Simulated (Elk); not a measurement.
**Density of states of NdN**

```xyz
2
Lattice="0.0000 2.5660 2.5660 2.5660 0.0000 2.5660 2.5660 2.5660 0.0000" Properties=species:S:1:pos:R:3 pbc="T T T"
Nd    2.5660    2.5660    2.5660
N     0.0000    0.0000    0.0000
```

The geometry is COD entry 1537963, unchecked; take it as a test cell.

Semilocal functionals without a Hubbard term describe localised f shells poorly; where the shell is localised, the real material differs.

Runs of this kind can end on a higher state of the open shell or of the magnetic order, so this needn't be the ground state of the method.

Spin–orbit coupling is left out, though it moves levels of the heavy atoms by tenths of an eV or more.

These are results of Elk 11.2.3 with local patches, DFT, PBE, all-electron APW+lo, Dirac cores, scalar-relativistic bands, not measurements.

Numerical set-up: a Γ-centred 10×10×10 k mesh, Fermi–Dirac smearing of 0.0272 eV, R·Kmax = 8 on the mean sphere radius, lmax = 10, spin-polarised from start moments Nd1 up, ending with a cell moment of 3.00 μB; no run of a second program bears this one out, and levels, gaps and moments can depend on Elk's basis and start.

States per eV and cell, averaged over 0.6 eV, from -4.4 to 5.9 eV, with energies (bin centres) from the Fermi level; empty bins are left out. The partial columns, the largest 3 alone, are parts inside the muffin-tin spheres by angular momentum, or the part between the spheres (interstitial), summed over atoms of an element and both spins.

| E (eV) | spin-up | spin-down | Nd f | interstitial | N p |
| --- | --- | --- | --- | --- | --- |
| -4.2 | 0.01 | 0.00 | 0.00 | 0.00 | 0.00 |
| -3.6 | 0.24 | 0.14 | 0.01 | 0.17 | 0.14 |
| -3.0 | 0.75 | 0.71 | 0.04 | 0.58 | 0.58 |
| -2.4 | 1.26 | 1.26 | 0.11 | 0.85 | 1.14 |
| -1.9 | 1.86 | 1.55 | 0.28 | 1.05 | 1.58 |
| -1.3 | 1.05 | 1.45 | 0.23 | 0.75 | 1.18 |
| -0.7 | 1.19 | 0.08 | 1.07 | 0.10 | 0.06 |
| -0.1 | 4.63 | 0.01 | 4.25 | 0.22 | 0.06 |
| 0.5 | 4.35 | 0.13 | 4.03 | 0.24 | 0.06 |
| 1.0 | 1.96 | 0.75 | 2.18 | 0.25 | 0.10 |
| 1.6 | 0.26 | 2.90 | 2.70 | 0.24 | 0.06 |
| 2.2 | 0.33 | 5.52 | 5.20 | 0.32 | 0.08 |
| 2.8 | 0.45 | 3.02 | 2.88 | 0.23 | 0.12 |
| 3.3 | 0.52 | 0.63 | 0.39 | 0.27 | 0.15 |
| 3.9 | 0.47 | 0.64 | 0.21 | 0.32 | 0.16 |
| 4.5 | 0.71 | 0.54 | 0.10 | 0.40 | 0.18 |
| 5.1 | 0.99 | 0.71 | 0.08 | 0.54 | 0.23 |
| 5.7 | 0.96 | 1.02 | 0.06 | 0.60 | 0.22 |

Question: Which of the resolved shells contributes most within 0.3 eV of the Fermi level?

Answer: Nd f, with 91 % of all states there; Nd d follows with 3 %.

Question: Where is the centre of the filled Nd f states between -15 eV and the top of the filled states?

Answer: -0.55 eV from the Fermi level.

Cost: the Elk run behind this (2 atoms in its input) needed 2.4 min of wall time on one thread (processor not recorded). The command was `OMP_NUM_THREADS=1 elk`.
